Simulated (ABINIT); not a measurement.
# MgSe (F-43m) in ABINIT: equation of state with r2SCAN

Aim: the equation of state of MgSe with r2SCAN.

All numbers are computed with ABINIT 10.8.3 (patched build); they aren't measurements. Logs are shortened: lines on timing, memory, paths and dates and some standing lists are left out, and cuts for length are marked. The log counts tension as positive stress, the text compression.

### 1 The crystal as given

The structure is cubic, space group F-43m (No. 216). Conventional cell: a = 5.938 Å, b = 5.938 Å, c = 5.938 Å, α = 90.00°, β = 90.00°, γ = 90.00°. Se (site symmetry -43m) has 4 Mg at 2.57 Å as nearest neighbours. Mg (site symmetry -43m) is surrounded by 4 Se at 2.57 Å.

The cell comes from a database or a generator and needn't be the stable form of this composition.

### 2 Equation of state, r2SCAN

The input, run.abi:

```
ndtset 7
getwfk -1
scalecart1 3*0.9795861087
scalecart2 3*0.9864848297
scalecart3 3*0.9932883884
scalecart4 3*1.0000000000
scalecart5 3*1.0066227096
scalecart6 3*1.0131594038
scalecart7 3*1.0196128224

pp_dirpath "./"
pseudos "Se.GGA_PBE-JTH.xml, Mg.GGA_PBE-JTH.xml"

acell 3*1.0
rprim
     0.0000000000     5.6104602259     5.6104602259
     5.6104602259     0.0000000000     5.6104602259
     5.6104602259     5.6104602259     0.0000000000
ntypat 2
znucl 34 12
natom 2
typat 1 2
xred
     0.7500000000     0.7500000000     0.7500000000
     0.0000000000     0.0000000000     0.0000000000

ecut 23.0
pawecutdg 45.0

kptopt 1
ngkpt 8 8 8
nshiftk 1
shiftk 0.0 0.0 0.0

ixc -497498
usekden 1
pawxcdev 0

nband 12
occopt 3
tsmear 0.05 eV

nstep 100
tolvrs 1.0e-7

iomode 3
prtwf 1
prtden 0
prteig 0
prtebands 0
```

Potentials or basis: JTH PAW PBE v2.0.

The run is started by

```sh
abinit run.abi > log 2>&1
```

run.abo:

```text
.Version 10.8.3 of ABINIT
 DATASET    1 : space group F-4 3 m (#216); Bravais cF (face-center cubic)
================================================================================
 Values of the parameters that define the memory need for DATASET  1.
     intxc =       0    ionmov =       0      iscf =      17    lmnmax =       8
     lnmax =       4     mgfft =      36  mpssoang =       2    mqgrid =    3001
     natom =       2  nloc_mem =       2    nspden =       1   nspinor =       1
    nsppol =       1      nsym =      24    n1xccc =       1    ntypat =       2
    occopt =       3   xclevel =       2
       mpw =        1768          nfft =       46656          nkpt =          29
 PAW method is used; the additional fine FFT grid is defined by:
   mgfftf=        48    nfftf =    110592
================================================================================
================================================================================
[... 71 lines left out ...]
 DATASET    7 : space group F-4 3 m (#216); Bravais cF (face-center cubic)
================================================================================
 Values of the parameters that define the memory need for DATASET  7.
     intxc =       0    ionmov =       0      iscf =      17    lmnmax =       8
     lnmax =       4     mgfft =      36  mpssoang =       2    mqgrid =    3001
     natom =       2  nloc_mem =       2    nspden =       1   nspinor =       1
    nsppol =       1      nsym =      24    n1xccc =       1    ntypat =       2
    occopt =       3   xclevel =       2
       mpw =        1996          nfft =       46656          nkpt =          29
 PAW method is used; the additional fine FFT grid is defined by:
   mgfftf=        50    nfftf =    125000
================================================================================
================================================================================

--------------------------------------------------------------------------------
------------- Echo of variables that govern the present computation ------------
--------------------------------------------------------------------------------
 -outvars: echo values of preprocessed input variables --------
            acell      1.0000000000E+00  1.0000000000E+00  1.0000000000E+00 Bohr
              amu      7.89600000E+01  2.43050000E+01
             ecut      2.30000000E+01 Hartree
           getwfk          -1
              ixc     -497498
           jdtset        1    2    3    4    5    6    7
         kptrlatt        8    0    0      0    8    0      0    0    8
          kptrlen1     6.21793375E+01
          kptrlen2     6.26172346E+01
          kptrlen3     6.30490912E+01
          kptrlen4     6.34751115E+01
          kptrlen5     6.38954888E+01
          kptrlen6     6.43104062E+01
          kptrlen7     6.47200376E+01
            natom           2
            nband          12
           ndtset           7
            ngfft          36      36      36
          ngfftdg1         48      48      48
          ngfftdg2         48      48      48
          ngfftdg3         48      48      48
          ngfftdg4         48      48      48
          ngfftdg5         50      50      50
          ngfftdg6         50      50      50
          ngfftdg7         50      50      50
             nkpt          29
            nstep         100
             nsym          24
           ntypat           2
           occopt           3
        pawecutdg      4.50000000E+01 Hartree
         pawxcdev           0
           prtden           0
        prtebands           0
           prteig           0
          prtkden           1
            rprim1     0.0000000000E+00  5.4959289007E+00  5.4959289007E+00
                       5.4959289007E+00  0.0000000000E+00  5.4959289007E+00
                       5.4959289007E+00  5.4959289007E+00  0.0000000000E+00
            rprim2     0.0000000000E+00  5.5346339005E+00  5.5346339005E+00
                       5.5346339005E+00  0.0000000000E+00  5.5346339005E+00
                       5.5346339005E+00  5.5346339005E+00  0.0000000000E+00
            rprim3     0.0000000000E+00  5.5728049960E+00  5.5728049960E+00
                       5.5728049960E+00  0.0000000000E+00  5.5728049960E+00
                       5.5728049960E+00  5.5728049960E+00  0.0000000000E+00
            rprim4     0.0000000000E+00  5.6104602259E+00  5.6104602259E+00
                       5.6104602259E+00  0.0000000000E+00  5.6104602259E+00
                       5.6104602259E+00  5.6104602259E+00  0.0000000000E+00
            rprim5     0.0000000000E+00  5.6476166747E+00  5.6476166747E+00
                       5.6476166747E+00  0.0000000000E+00  5.6476166747E+00
                       5.6476166747E+00  5.6476166747E+00  0.0000000000E+00
            rprim6     0.0000000000E+00  5.6842905375E+00  5.6842905375E+00
                       5.6842905375E+00  0.0000000000E+00  5.6842905375E+00
                       5.6842905375E+00  5.6842905375E+00  0.0000000000E+00
            rprim7     0.0000000000E+00  5.7204971859E+00  5.7204971859E+00
                       5.7204971859E+00  0.0000000000E+00  5.7204971859E+00
                       5.7204971859E+00  5.7204971859E+00  0.0000000000E+00
          spgroup         216
           tolvrs      1.00000000E-07
           tsmear      1.83746611E-03 Hartree
            typat      1  2
          usekden           1
           useylm           1
           xangst1     4.3624804875E+00  4.3624804875E+00  4.3624804875E+00
                       0.0000000000E+00  0.0000000000E+00  0.0000000000E+00
           xangst2     4.3932031933E+00  4.3932031933E+00  4.3932031933E+00
                       0.0000000000E+00  0.0000000000E+00  0.0000000000E+00
           xangst3     4.4235021040E+00  4.4235021040E+00  4.4235021040E+00
                       0.0000000000E+00  0.0000000000E+00  0.0000000000E+00
           xangst4     4.4533915383E+00  4.4533915383E+00  4.4533915383E+00
                       0.0000000000E+00  0.0000000000E+00  0.0000000000E+00
           xangst5     4.4828850572E+00  4.4828850572E+00  4.4828850572E+00
                       0.0000000000E+00  0.0000000000E+00  0.0000000000E+00
           xangst6     4.5119955158E+00  4.5119955158E+00  4.5119955158E+00
                       0.0000000000E+00  0.0000000000E+00  0.0000000000E+00
           xangst7     4.5407351156E+00  4.5407351156E+00  4.5407351156E+00
                       0.0000000000E+00  0.0000000000E+00  0.0000000000E+00
            xcart1     8.2438933511E+00  8.2438933511E+00  8.2438933511E+00
                       0.0000000000E+00  0.0000000000E+00  0.0000000000E+00
            xcart2     8.3019508507E+00  8.3019508507E+00  8.3019508507E+00
                       0.0000000000E+00  0.0000000000E+00  0.0000000000E+00
            xcart3     8.3592074939E+00  8.3592074939E+00  8.3592074939E+00
                       0.0000000000E+00  0.0000000000E+00  0.0000000000E+00
            xcart4     8.4156903389E+00  8.4156903389E+00  8.4156903389E+00
                       0.0000000000E+00  0.0000000000E+00  0.0000000000E+00
            xcart5     8.4714250120E+00  8.4714250120E+00  8.4714250120E+00
                       0.0000000000E+00  0.0000000000E+00  0.0000000000E+00
            xcart6     8.5264358063E+00  8.5264358063E+00  8.5264358063E+00
                       0.0000000000E+00  0.0000000000E+00  0.0000000000E+00
            xcart7     8.5807457788E+00  8.5807457788E+00  8.5807457788E+00
                       0.0000000000E+00  0.0000000000E+00  0.0000000000E+00
             xred      7.5000000000E-01  7.5000000000E-01  7.5000000000E-01
                       0.0000000000E+00  0.0000000000E+00  0.0000000000E+00
            znucl       34.00000   12.00000

================================================================================

 chkinp: Checking input parameters for consistency, jdtset=   1.

 chkinp: Checking input parameters for consistency, jdtset=   2.

 chkinp: Checking input parameters for consistency, jdtset=   3.

 chkinp: Checking input parameters for consistency, jdtset=   4.
[... 27 lines left out ...]
 getcut: wavevector=  0.0000  0.0000  0.0000  ngfft=  36  36  36
         ecut(hartree)=     23.000   => boxcut(ratio)=   2.14544

 Fine grid specifications (used for densities):

 getcut: wavevector=  0.0000  0.0000  0.0000  ngfft=  48  48  48
         ecut(hartree)=     45.000   => boxcut(ratio)=   2.04510

--- Pseudopotential description ------------------------------------------------
- pspini: atom type   1  psp file is ./Se.GGA_PBE-JTH.xml
 Pseudopotential format is: paw10
 basis_size (lnmax)=  4 (lmn_size=  8), orbitals=   0   0   1   1
 Spheres core radius: rc_sph= 2.21132333
 Shapefunction is BESSEL type: shapef(r,l)=aa(1,l)*jl(q(1,l)*r)+aa(2,l)*jl(q(2,l)*r)
 Radius for shape functions =  2.00656599
 Compensation charge density is not taken into account in XC energy/potential

- pspini: atom type   2  psp file is ./Mg.GGA_PBE-JTH.xml
 Pseudopotential format is: paw10
 basis_size (lnmax)=  4 (lmn_size=  8), orbitals=   0   0   1   1
 Spheres core radius: rc_sph= 1.90157919
 Shapefunction is SIN type: shapef(r)=[sin(pi*r/rshp)/(pi*r/rshp)]**2
 Radius for shape functions =  1.70710089
 Compensation charge density is not taken into account in XC energy/potential

   6.84713054E+02                                ecore*ucvol(ha*bohr**3)
--------------------------------------------------------------------------------

================================================================================

--- !BeginCycle
iteration_state: {dtset: 1, }
solver: {iscf: 17, nstep: 100, nline: 4, wfoptalg: 10, }
tolerances: {tolvrs: 1.00E-07, }
...

     iter   Etot(hartree)      deltaE(h)  residm     nres2
 ETOT  1  -61.093936051517    -6.109E+01 8.788E+00 3.187E+00
 ETOT  2  -62.688140650429    -1.594E+00 1.799E-02 2.882E+00
 ETOT  3  -62.679196994537     8.944E-03 8.220E-03 6.920E-01
 ETOT  4  -62.678360779530     8.362E-04 4.407E-04 5.640E-02
 ETOT  5  -62.678544957956    -1.842E-04 8.769E-05 6.577E-03
 ETOT  6  -62.678552357635    -7.400E-06 4.338E-05 4.190E-04
 ETOT  7  -62.678552592853    -2.352E-07 7.931E-06 3.791E-05
 ETOT  8  -62.678552591243     1.610E-09 5.633E-06 6.444E-06
 ETOT  9  -62.678552628052    -3.681E-08 1.087E-06 4.581E-07
 ETOT 10  -62.678552626962     1.090E-09 8.113E-07 2.012E-08
[... 1243 lines left out ...]
 Cartesian components of stress tensor (hartree/bohr^3)
  sigma(1 1)=  8.19082341E-05  sigma(3 2)=  0.00000000E+00
  sigma(2 2)=  8.19082341E-05  sigma(3 1)=  0.00000000E+00
  sigma(3 3)=  8.19082341E-05  sigma(2 1)=  0.00000000E+00

-Cartesian components of stress tensor (GPa)         [Pressure= -2.4098E+00 GPa]
- sigma(1 1)=  2.40982345E+00  sigma(3 2)=  0.00000000E+00
- sigma(2 2)=  2.40982345E+00  sigma(3 1)=  0.00000000E+00
- sigma(3 3)=  2.40982345E+00  sigma(2 1)=  0.00000000E+00

== END DATASET(S) ==============================================================
================================================================================

 -outvars: echo values of variables after computation  --------
            acell      1.0000000000E+00  1.0000000000E+00  1.0000000000E+00 Bohr
           etotal1    -6.2678552627E+01
           etotal2    -6.2679332885E+01
           etotal3    -6.2679818297E+01
           etotal4    -6.2680032018E+01
           etotal5    -6.2680029070E+01
           etotal6    -6.2679768122E+01
           etotal7    -6.2679315596E+01
            fcart1     1.2248362705E-29  1.2713913087E-46 -1.2248362705E-29
                      -1.2248362705E-29 -1.2713913087E-46  1.2248362705E-29
            fcart2    -1.8852195877E-28 -1.9156263552E-28  5.7164722981E-28
                       1.8852195877E-28  1.9156263552E-28 -5.7164722981E-28
            fcart3    -0.0000000000E+00 -0.0000000000E+00 -0.0000000000E+00
                      -0.0000000000E+00 -0.0000000000E+00 -0.0000000000E+00
            fcart4    -1.9197321537E-28 -2.1452647144E-45  1.9197321537E-28
                       1.9197321537E-28  2.1452647144E-45 -1.9197321537E-28
            fcart5    -0.0000000000E+00 -0.0000000000E+00 -0.0000000000E+00
                      -0.0000000000E+00 -0.0000000000E+00 -0.0000000000E+00
            fcart6     2.0132226041E-28  1.9540101746E-28 -5.9212429532E-28
                      -2.0132226041E-28 -1.9540101746E-28  5.9212429532E-28
            fcart7    -2.3535062912E-29 -1.1767531456E-29  4.7070125824E-29
                       2.3535062912E-29  1.1767531456E-29 -4.7070125824E-29
            rprim1     0.0000000000E+00  5.4959289007E+00  5.4959289007E+00
[... 30 lines left out ...]
           strten6     5.4159567258E-05  5.4159567258E-05  5.4159567258E-05
                       0.0000000000E+00  0.0000000000E+00  0.0000000000E+00
           strten7     8.1908234123E-05  8.1908234123E-05  8.1908234123E-05
                       0.0000000000E+00  0.0000000000E+00  0.0000000000E+00
           xangst1     4.3624804875E+00  4.3624804875E+00  4.3624804875E+00
                       0.0000000000E+00  0.0000000000E+00  0.0000000000E+00
           xangst2     4.3932031933E+00  4.3932031933E+00  4.3932031933E+00
                       0.0000000000E+00  0.0000000000E+00  0.0000000000E+00
           xangst3     4.4235021040E+00  4.4235021040E+00  4.4235021040E+00
                       0.0000000000E+00  0.0000000000E+00  0.0000000000E+00
           xangst4     4.4533915383E+00  4.4533915383E+00  4.4533915383E+00
                       0.0000000000E+00  0.0000000000E+00  0.0000000000E+00
           xangst5     4.4828850572E+00  4.4828850572E+00  4.4828850572E+00
                       0.0000000000E+00  0.0000000000E+00  0.0000000000E+00
           xangst6     4.5119955158E+00  4.5119955158E+00  4.5119955158E+00
                       0.0000000000E+00  0.0000000000E+00  0.0000000000E+00
           xangst7     4.5407351156E+00  4.5407351156E+00  4.5407351156E+00
                       0.0000000000E+00  0.0000000000E+00  0.0000000000E+00
             xred      7.5000000000E-01  7.5000000000E-01  7.5000000000E-01
                       0.0000000000E+00  0.0000000000E+00  0.0000000000E+00
 Calculation completed.
```

It took 5.7 min on 1 thread of Arm Neoverse V2, shared host; peak memory 0.19 GiB.

Results:

```
Equilibrium volume                      : 26.38 Å³/atom
Bulk modulus                            : 50 GPa
Pressure derivative of the bulk modulus : 3.0 (rough: it moves with the points fitted)
```

Energy against volume, from the lowest point:
```tsv
volume (Å³/atom)	energy (meV/atom)
24.600	20.13
25.123	9.51
25.646	2.91
26.170	0.00
26.693	0.04
27.216	3.59
27.740	9.75
```

Caveat: pressures at fixed basis lie under the slope of the energies; the PAW data sets were made with another functional, which shifts forces and pressure a little.
